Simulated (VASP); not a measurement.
Runs of VASP 6.6.1 on BAs. The structure is cubic, space group F-43m (No. 216). The conventional cell has a = 4.777 Å, b = 4.777 Å, c = 4.777 Å, α = 90.00°, β = 90.00°, γ = 90.00°. As (site symmetry -43m) has 4 B at 2.07 Å as nearest neighbours. Around B (site symmetry -43m) lie 4 As at 2.07 Å. 

```csv
task,level,potentials or basis,cell,k mesh,cutoff (eV),smearing,grid for exact exchange (PRECFOCK),exchange at q = 0,mesh quality,gap on the mesh (eV),pressure (GPa),relaxed volume (Å³/atom)
relaxation of cell and atoms,r2SCANh,"VASP PAW PBE potentials, release 64 (As, B)",relaxed,5 × 5 × 5,600,fermi-dirac 0.05 eV,Fast,default,coarse,(a),-0.1,-
relaxation of cell and atoms,optB88-vdW,"VASP PAW PBE potentials, release 64 (As, B)",relaxed,10 × 10 × 10,600,fermi-dirac 0.05 eV,-,-,not flagged,1.29,0.0,14.04
relaxation of cell and atoms,vdW-DF2,"VASP PAW PBE potentials, release 64 (As, B)",relaxed,10 × 10 × 10,600,fermi-dirac 0.05 eV,-,-,not flagged,1.52,0.0,14.75
relaxation of cell and atoms,vdW-DF-cx,"VASP PAW PBE potentials, release 64 (As, B)",relaxed,10 × 10 × 10,600,fermi-dirac 0.05 eV,-,-,not flagged,1.14,0.0,13.82
relaxation of cell and atoms,rev-vdW-DF2,"VASP PAW PBE potentials, release 64 (As, B)",relaxed,10 × 10 × 10,600,fermi-dirac 0.05 eV,-,-,not flagged,1.19,0.0,13.87
single point,LDA,"VASP PAW LDA potentials, release 64 (As, B)",as given,10 × 10 × 10,520,gaussian 0.1 eV,-,-,not flagged,1.12,(b),-
relaxation of cell and atoms,vdW-DF,"VASP PAW PBE potentials, release 64 (As, B)",relaxed,10 × 10 × 10,600,fermi-dirac 0.05 eV,-,-,not flagged,(c),0.0,(d)
band structure,r2SCANh,"VASP PAW PBE potentials, release 64 (As, B)",as given,5 × 5 × 5,520,fermi-dirac 0.05 eV,Fast,truncated,coarse,1.87,-0.1,-
relaxation of cell and atoms,optB86b-vdW,"VASP PAW PBE potentials, release 64 (As, B)",relaxed,10 × 10 × 10,600,fermi-dirac 0.05 eV,-,-,not flagged,1.20,0.0,13.90
relaxation of cell and atoms,optPBE-vdW,"VASP PAW PBE potentials, release 64 (As, B)",relaxed,10 × 10 × 10,600,fermi-dirac 0.05 eV,-,-,not flagged,1.31,0.0,14.18
electric field gradients,vdW-DF-cx,"VASP PAW PBE potentials, release 64 (As, B)",cell strained at random at fixed volume,10 × 10 × 10,520,gaussian 0.05 eV,-,-,not flagged,0.95,2.0,-
```

Alike in all rows: no spin polarisation.

Q: Estimate the missing entries.

A: (a) 1.88; (b) -3.1; (c) 1.42; (d) 14.47.

Caveats: some runs use coarse meshes; the PAW data sets were made with another functional, which shifts forces and pressure a little (some runs); the relaxation stopped at its first step, so nothing moved (some runs); an odd mesh through Γ misses points on the zone boundary, where band edges often lie (some runs).

A k mesh can miss the band edges, and the runs leave out spin-orbit coupling on As.

Runs at the PBE level aren't shown here.

Time and hardware: 11 timed runs behind this (inputs of 2 atoms) needed 26 s to 5.5 min of wall time each (median 76 s), on one MPI rank of Intel Xeon Platinum 8375C (Ice Lake) or Intel Xeon Platinum 8559C (Emerald Rapids). Of these: LDA single point, 26 s; vdW-DF-cx cell relaxation, 72 s; optB86b-vdW cell relaxation, 76 s; vdW-DF cell relaxation, 76 s; vdW-DF2 cell relaxation, 91 s; r2SCANh band structure, 5.5 min. Launch command of the longest: `mpirun -np 1 vasp_std > vasp.out`. The times give a sense of scale, and aren't a controlled comparison. The hosts were shared, so the times are rough.
